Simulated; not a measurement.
## MgSc$_{2}$S$_{4}$, a database entry at a rescaled volume

```
S Mg Sc
1.0
     0.00000    5.27165    5.27165
     5.27165    0.00000    5.27165
     5.27165    5.27165    0.00000
S Mg Sc
8 2 4
Direct
  0.38300 0.38300 0.38300
  0.39900 0.86700 0.86700
  0.38300 0.38300 0.85100
  0.86700 0.39900 0.86700
  0.85100 0.38300 0.38300
  0.86700 0.86700 0.86700
  0.38300 0.85100 0.38300
  0.86700 0.86700 0.39900
  0.00000 0.00000 0.00000
  0.25000 0.25000 0.25000
  0.62500 0.62500 0.62500
  0.12500 0.62500 0.62500
  0.62500 0.62500 0.12500
  0.62500 0.12500 0.62500
```

Level: PBE, no spin polarisation; 420 eV; 4×4×4 Γ-centred mesh; fermi-dirac occupations (width 0.1 eV); the program, fixed geometry.

(1) Which element gives electrons and which takes them?

(2) Is there a gap, and of what kind?

(3) Is it stable against the elements?

(4) Which atom feels the largest force, and which way?

Origin: a database entry at a rescaled volume.

Results:

(1) Bader charges in e: Mg +1.64, Sc +1.81, S -1.31. In the mean Sc gives up most and S takes most.

(2) The gap is 1.54 eV, direct at the points sampled.

(3) -1.79 eV an atom against the elements' usual phases (free molecules for gases, crystals otherwise, with no correction for O₂ or N₂), so it is bound against them; other compounds may still compete. Relaxing would lower it.

(4) The largest is on S2 (and as large on other atoms): 0.19 eV/Å, components (0.11, -0.11, -0.11). It makes 0° with the line to a nearest neighbour, Mg9 at 2.43 Å, pointing towards it.

The run behind this (14 atoms in its input) took 97 s of wall time on one thread (processor not recorded). The program was a development build.
